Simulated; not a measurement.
# MgSiH₂O₄: energy from the work of forces and stress

```
CELL_PARAMETERS angstrom
4.33505 0.00000 0.00000
0.00000 2.85961 0.00000
-0.27988 0.00000 4.79298
ATOMIC_POSITIONS crystal
Mg 0.50036 0.50000 0.47539
Si 0.00098 0.00000 0.00247
H 0.97852 0.00000 0.51691
H 0.46535 0.50000 0.97146
O 0.22371 0.00000 0.30909
O 0.24809 0.50000 0.85942
O 0.80259 0.00000 0.65865
O 0.77189 0.50000 0.10642
```

The calculation used DFT PBE, scalar-relativistic, plane waves, PAW.

Plane waves to 420 eV, a k mesh through Γ of 6×8×6 on the computed 8-atom cell and Gaussian smearing (0.02 eV); no spin polarisation.

At the start the stress (GPa, compression positive, xx yy zz yz xz xy) is -0.15 -0.17 -0.04 0.00 -0.33 0.00 and the forces (eV/Å) are Mg1 (0.01, 0.00, -0.04); Si2 (0.04, 0.00, 0.06); H3 (-0.08, 0.00, 0.09); H4 (-0.18, 0.00, -0.10); O5 (0.07, 0.00, -0.08); O6 (0.13, 0.00, 0.04); O7 (-0.02, 0.00, 0.02); O8 (0.02, 0.00, 0.01). Each variant moves atoms by u and then strains the cell by ε, so an atom ends at (r + u)(1 + ε); shears are tensor components, each standing twice in ε. The starting volume is 59.42 Å³.

Variant 1: strain (xx yy zz yz xz xy, %) 0.02 -1.00 -1.66 0.82 -0.78 -3.00, moves (Å) Mg1 (-0.128, -0.134, 0.274); Si2 (0.013, 0.230, 0.062); H3 (0.056, -0.222, 0.050); H4 (0.088, -0.255, -0.116); O5 (0.015, 0.262, -0.025); O6 (-0.105, 0.106, -0.289); O7 (0.079, 0.032, -0.042); O8 (-0.018, -0.018, 0.087). There the stress is 16.82 12.07 12.28 5.40 -3.62 2.45 GPa and the forces (eV/Å) are Mg1 (4.04, 1.84, -2.37); Si2 (-0.94, -0.77, -2.45); H3 (-0.79, 0.95, 0.07); H4 (-0.45, 1.97, 0.84); O5 (0.08, -2.95, -1.36); O6 (1.58, -0.78, 6.11); O7 (-2.28, -0.93, 1.05); O8 (-1.23, 0.67, -1.90).

Variant 2: no strain, moves (Å) Mg1 (0.090, 0.000, 0.000). There the stress is -0.43 -0.19 0.07 0.00 -0.53 0.00 GPa and the forces (eV/Å) are Mg1 (-0.93, 0.00, -0.31); Si2 (0.51, 0.00, 0.23); H3 (0.28, 0.00, -0.02); H4 (-0.34, 0.00, -0.12); O5 (0.24, 0.00, 0.11); O6 (0.12, 0.00, 0.00); O7 (0.09, 0.00, 0.15); O8 (0.03, 0.00, -0.05).

Variant 3: strain (xx yy zz yz xz xy, %) -3.96 -1.44 -3.60 3.00 2.95 -1.97, moves (Å) Mg1 (-0.041, 0.047, 0.009); Si2 (0.088, -0.103, -0.046); H3 (0.005, 0.059, 0.003); H4 (-0.143, -0.001, 0.038); O5 (-0.005, 0.143, 0.119); O6 (0.000, -0.214, -0.039); O7 (-0.003, 0.161, -0.019); O8 (0.098, -0.092, -0.064). There the stress is 43.35 16.96 29.14 -6.88 -18.91 6.78 GPa and the forces (eV/Å) are Mg1 (1.82, 1.06, -0.04); Si2 (-3.52, 0.38, 1.76); H3 (0.98, 0.06, -1.49); H4 (1.84, -0.81, 0.23); O5 (0.71, -2.94, -3.09); O6 (2.55, 2.96, -1.13); O7 (-2.14, -1.47, 1.89); O8 (-2.25, 0.76, 1.88).

Variant 4: strain (xx yy zz yz xz xy, %) 2.02 0.06 1.03 -3.00 0.51 -0.74, moves (Å) Mg1 (-0.019, -0.013, 0.064); Si2 (-0.020, 0.069, -0.020); H3 (0.048, 0.023, 0.055); H4 (-0.106, 0.033, -0.084); O5 (0.070, -0.028, -0.006); O6 (0.039, -0.141, 0.055); O7 (0.036, -0.031, -0.045); O8 (-0.049, 0.086, -0.020). There the stress is 5.22 -1.64 -0.91 7.24 0.94 5.42 GPa and the forces (eV/Å) are Mg1 (0.21, 0.10, -1.04); Si2 (-0.50, -0.24, 2.26); H3 (0.28, -0.18, -1.03); H4 (5.33, 0.53, 3.73); O5 (-1.05, 0.40, -0.61); O6 (-6.26, -0.40, -4.40); O7 (-0.13, 0.07, 1.49); O8 (2.12, -0.29, -0.41).

Task: Estimate each change of free energy from forces and stresses by the trapezoid rule along the path (r + tu)(1 + tε), t from 0 to 1, and compare with the computed change.

Result: The derivative of the energy along the path is −F·u(1 + tε) for the atoms and −V σ(1 + tε)⁻¹ : ε for the cell, with F, σ and V taken at t (σ positive in compression; 1 eV/Å³ = 160.2 GPa). Averaging t = 0 and t = 1 gives, in meV per atom:
| variant | work on atoms | work on cell | sum | computed |
| --- | --- | --- | --- | --- |
| 1 | 360.3 | 8.0 | 368.2 | 385.3 |
| 2 | 5.2 | 0.0 | 5.2 | 5.2 |
| 3 | 167.8 | 110.8 | 278.6 | 264.0 |
| 4 | 110.6 | 9.8 | 120.4 | 111.8 |

The rule is exact for a quadratic energy surface and overshoots a term ct³ by c/2, so the difference between the last two columns measures the net anharmonic part along the path (terms of opposite sign can cancel, and the finite basis adds a little): 0 to 8 % here.

Cost: 5 runs of about 2.1 core-minutes in all, on Intel Xeon Platinum 8259CL (Skylake/Cascade Lake) (shared hosts).